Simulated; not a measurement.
Runs of the program on CsFe2As2. The structure is tetragonal, space group I4/mmm (No. 139). Conventional cell: a = 3.672 Å, b = 3.672 Å, c = 16.013 Å, α = 90.00°, β = 90.00°, γ = 90.00°. Cs (site symmetry 4/mmm) has 8 As at 3.60 Å and 4 Cs at 3.67 Å as nearest neighbours. As (site symmetry 4mm) has 4 Fe at 2.38 Å as nearest neighbours. Fe (site symmetry -4m2) has 4 As at 2.38 Å and 4 Fe at 2.60 Å as nearest neighbours. The cell is a database's computed one.

| level | gap on the mesh (eV) | pressure (GPa) | moment (μB) | largest force (eV/Å) |
| --- | --- | --- | --- | --- |
| RPBE | none | 2.5 | (c) | 0.31 |
| LDA | none | (d) | 1.80 | 1.39 |
| PBE | none | -0.1 | 2.09 | 0.52 |
| PBEsol | none | -4.3 | (a) | (b) |

Alike in all rows: task band structure; potentials or basis built-in PAW; spin collinear, ferromagnetic start; cell as given; k mesh 7 × 7 × 7; cutoff (eV) 420; smearing fermi-dirac 0.05 eV.

Problem. Fill in the values left out.

Solution. (a) 2.02; (b) 0.92; (c) 2.15; (d) -7.3.

Caveats: spin-orbit coupling is left out, which moves the levels of the heavy elements; only a ferromagnetic start was run, and an antiferromagnetic order may lie lower in energy; the PAW data sets come from PBE, with cores solved anew for the run's functional, which leaves a small shift of forces and pressure (some runs); forces of over 1 eV/Å show positions far from the minimum, so gaps and moduli don't describe the material at rest (some runs).

A k mesh can miss the band edges, and the runs leave out spin-orbit coupling on As, Cs.

A gap of «none» marks a metal or a gap under the smearing width.

Wall-clock times with 5 atoms in the input: RPBE band structure, 40 s; PBE band structure, 40 s; PBEsol band structure, 45 s; LDA band structure, 54 s. They ran on 2 threads of Arm Neoverse V2. Launch command: `dft run input.yaml --threads 2 --pin off --max-ram 5632MiB --backend cpu --events-out ev --progress --plain --runs-dir out`. The times give a sense of scale, and aren't a controlled comparison. The hosts were shared, and the program was a development build.
